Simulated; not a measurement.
Input deck for the program, then the block of the output on the nuclei.

The cell is a computed structure from the Materials Project (it need not be an observed phase), taken as it stands.

```yaml
crystal:
  lattice:
    - [5.8157703788, 0.0, 0.0]
    - [-2.9078851894, 5.0366048906, 0.0]
    - [0.0, 0.0, 11.694001]
  atoms:
    - { symbol: Ba, position: [0.6666666667, 0.3333333333, 0.791153] }
    - { symbol: Ba, position: [0.0, 0.0, 0.203645] }
    - { symbol: Ba, position: [0.6666666667, 0.3333333333, 0.41661] }
    - { symbol: Ba, position: [0.3333333333, 0.6666666667, 0.998876] }
    - { symbol: La, position: [0.0, 0.0, 0.551017] }
    - { symbol: Ti, position: [0.0, 0.0, 0.884045] }
    - { symbol: Nb, position: [0.6666666667, 0.3333333333, 0.097117] }
    - { symbol: Nb, position: [0.3333333333, 0.6666666667, 0.318496] }
    - { symbol: Nb, position: [0.3333333333, 0.6666666667, 0.681403] }
    - { symbol: O, position: [0.002893, 0.5014465, 0.60689] }
    - { symbol: O, position: [0.4985535, 0.5014465, 0.60689] }
    - { symbol: O, position: [0.4985535, 0.997107, 0.60689] }
    - { symbol: O, position: [0.667702, 0.833851, 0.400702] }
    - { symbol: O, position: [0.166149, 0.833851, 0.400702] }
    - { symbol: O, position: [0.166149, 0.332298, 0.400702] }
    - { symbol: O, position: [0.999299, 0.4996495, 0.203305] }
    - { symbol: O, position: [0.5003505, 0.4996495, 0.203305] }
    - { symbol: O, position: [0.5003505, 0.000701, 0.203305] }
    - { symbol: O, position: [0.675999, 0.8379995, 0.804782] }
    - { symbol: O, position: [0.1620005, 0.8379995, 0.804782] }
    - { symbol: O, position: [0.1620005, 0.324001, 0.804782] }
    - { symbol: O, position: [0.831884, 0.168116, 0.003525] }
    - { symbol: O, position: [0.831884, 0.663768, 0.003525] }
    - { symbol: O, position: [0.336232, 0.168116, 0.003525] }
kpoints:
  mp_grid: { grid: [5, 5, 2] }
scf:
  occupations: { method: fermi_dirac, width: 0.02 }
hamiltonian:
  xc: pbe
  pseudopotentials: { kind: paw }
output:
  forces: true
  stress: true
  populations: true
  efg:
    quadrupole_moments_barn: { Ba: 0.236, La: 0.206, Ti: 0.247, Nb: -0.32, O: -0.02558 }
    contact_densities: true
```

```sh
dft run input.yaml --threads 1 --pin off --max-ram 2560MiB --backend cpu --events-out ev --progress --plain --runs-dir out
```

Of the output, the block on the nuclei alone is shown; the set-up, the SCF iterations, energies, forces and stress are cut. One atom of each set with nearly equal values is shown.

```
--- PAW observables at the nuclei: V_zz in 10²¹ V/m², potentials from the cell's mean, atoms counted from 1 ---
  atom   1  Ba V_zz =    -2.782541   η = 0.0000   by run symmetry: allowed   C_q = -15.8784 MHz
            electrostatic potential = -9627.114736 V   contact ρ = 2065456.703007 e/Å³
  atom   2  Ba V_zz =    -2.204908   η = 0.0000   by run symmetry: allowed   C_q = -12.5822 MHz
            electrostatic potential = -9627.007373 V   contact ρ = 2065455.982484 e/Å³
  atom   3  Ba V_zz =    -2.407756   η = 0.0000   by run symmetry: allowed   C_q = -13.7398 MHz
            electrostatic potential = -9626.633000 V   contact ρ = 2065456.083227 e/Å³
  atom   4  Ba V_zz =    -0.517102   η = 0.0000   by run symmetry: allowed   C_q = -2.9508 MHz
            electrostatic potential = -9626.916551 V   contact ρ = 2065456.045394 e/Å³
  atom   5  La V_zz =    -5.491178   η = 0.0000   by run symmetry: allowed   C_q = -27.3519 MHz
            electrostatic potential = -9875.053535 V   contact ρ = 2247067.241164 e/Å³
  atom   6  Ti V_zz =    +2.228938   η = 0.0000   by run symmetry: allowed   C_q = +13.3122 MHz
            electrostatic potential = -2529.739432 V   contact ρ = 56791.299457 e/Å³
  atom   7  Nb V_zz =    +0.802335   η = 0.0000   by run symmetry: allowed   C_q = -6.2081 MHz
            electrostatic potential = -6135.897736 V   contact ρ = 540929.847355 e/Å³
  atom   8  Nb V_zz =    +3.135942   η = 0.0000   by run symmetry: allowed   C_q = -24.2646 MHz
            electrostatic potential = -6135.940892 V   contact ρ = 540930.657368 e/Å³
  atom   9  Nb V_zz =    +5.656327   η = 0.0000   by run symmetry: allowed   C_q = -43.7662 MHz
            electrostatic potential = -6136.482590 V   contact ρ = 540932.763823 e/Å³
  atom  10  O  V_zz =    -2.711528   η = 0.9212   by run symmetry: allowed   C_q = +1.6771 MHz
            electrostatic potential = -627.496431 V   contact ρ = 2158.673950 e/Å³
  atom  13  O  V_zz =    -1.968529   η = 0.3121   by run symmetry: allowed   C_q = +1.2176 MHz
            electrostatic potential = -627.362104 V   contact ρ = 2158.082631 e/Å³
  atom  16  O  V_zz =    +2.475753   η = 0.1292   by run symmetry: allowed   C_q = -1.5313 MHz
            electrostatic potential = -627.470184 V   contact ρ = 2157.322245 e/Å³
  atom  19  O  V_zz =    +2.078694   η = 0.4233   by run symmetry: allowed   C_q = -1.2857 MHz
            electrostatic potential = -627.442288 V   contact ρ = 2157.675732 e/Å³
  atom  22  O  V_zz =    +1.757184   η = 0.0304   by run symmetry: allowed   C_q = -1.0869 MHz
            electrostatic potential = -627.448975 V   contact ρ = 2157.626218 e/Å³
```

Hardware: 1 thread of Intel Xeon 6975P-C (Granite Rapids) (x86_64; 48 cores open to the job, memory cap 2.5 GiB, no GPU), a shared host with a load of 0.6 a core. Wall time 41 s, CPU time 41 s, peak memory 0.9 GiB.

The largest force is 0.5 eV/Å, so the atoms aren't at the calculated equilibrium and relaxing them would move these values. Without spin–orbit coupling (the program notes it for Ba, La and Nb) the gradients can shift by some per cent, and by up to a factor of two, as the program warns.
